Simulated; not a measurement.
Crystal: Sb2Ru.

```
CELL_PARAMETERS angstrom
5.95140 0.00000 0.00000
0.00000 6.67430 0.00000
0.00000 0.00000 3.17900
ATOMIC_POSITIONS crystal
Sb 0.31880 0.85900 0.50000
Sb 0.68120 0.14100 0.50000
Sb 0.81880 0.64100 0.00000
Sb 0.18120 0.35900 0.00000
Ru 0.50000 0.50000 0.50000
Ru 0.00000 0.00000 0.00000
```

Base run:

* Program: an electronic-structure code
* Functional: PBEsol
* Potentials or basis: built-in PAW
* Cutoff: 420 eV (not typed: the program's choice for these potentials)
* k mesh: 5 × 4 × 8
* Occupations: fermi-dirac, width 0.05 eV
* Spin: no spin polarisation
* Hubbard terms: Ru d U = 1 eV

Its results: band gap on the k mesh 0.14 eV, indirect (least direct gap 0.46 eV); pressure -0.5 GPa; largest force 0.145 eV/Å.

**Question.** The run is repeated on the same cell with these changes: hubbard terms from Ru d U = 1 eV to Ru d U = 4 eV. What comes out?

**Answer.** Band gap on the k mesh 0.10 eV, indirect (least direct gap 0.41 eV); pressure -1.1 GPa; largest force 0.108 eV/Å.

Caveats: odd divisions of the mesh miss points on the zone boundary, where band edges often lie, so the gap on the mesh can be too wide; spin-orbit coupling is left out, which moves the levels of the heavy elements; the PAW data sets come from PBE, with cores solved anew for the run's functional, which leaves a small shift of forces and pressure; the U is typed as a test and isn't derived for this compound.

A k mesh can miss the band edges.

Timing: of two timed runs behind this (inputs of 6 atoms), the shorter took 43 s of wall time and the longer 44 s, on 2 threads of Arm Neoverse V2. Launch command: `dft run input.yaml --threads 2 --pin off --max-ram 5632MiB --backend cpu --events-out ev --progress --plain --runs-dir out`. The hosts were shared, so the times are rough. The program was a development build.
